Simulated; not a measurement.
# CdTe across functionals

```
Cd Te
1.0
     0.00000    3.06656    3.06656
     3.06656    0.00000    3.06656
     3.06656    3.06656    0.00000
Cd Te
1 1
Cartesian
  0.0000 0.0000 0.0000
  3.0666 3.0666 3.0666
```

Atoms are numbered in the order listed.

Conventional cell: a = 6.133 Å, b = 6.133 Å, c = 6.133 Å, α = 90.00°, β = 90.00°, γ = 90.00°. Cd (atom 1) has 6 Te at 3.07 Å as nearest neighbours. Te (atom 2) is surrounded by 6 Cd at 3.07 Å.

The cell is the one relaxed in the Materials Project (mp-2388), not relaxed further here; entries there can be hypothetical.

Spin–orbit coupling is left out, though it moves levels of the heavy atoms by tenths of an eV or more.

One fixed cell is solved with several functionals by full-potential LAPW, scalar-relativistically. A positive pressure means that the functional wants a larger cell.

The runs use a Γ-centred 10×10×10 k mesh, Fermi–Dirac smearing of 0.03 eV, basis error target 1 meV/atom, no spin polarisation.

| setting | P (GPa) | lowest level at Γ above −25 eV, from the valence-band top or, without a gap, the Fermi level (eV) |
| --- | --- | --- |
| r²SCAN | -1.25 | -11.85 |
| LDA | -4.84 | -11.59 |
| PBEsol | -3.14 | -11.54 |
| PBE | -0.17 | -11.51 |

Time and hardware: 4 timed runs behind this (inputs of 2 atoms) took 13 to 23 s of wall time each, on one thread (processor not recorded). The program was a development build.
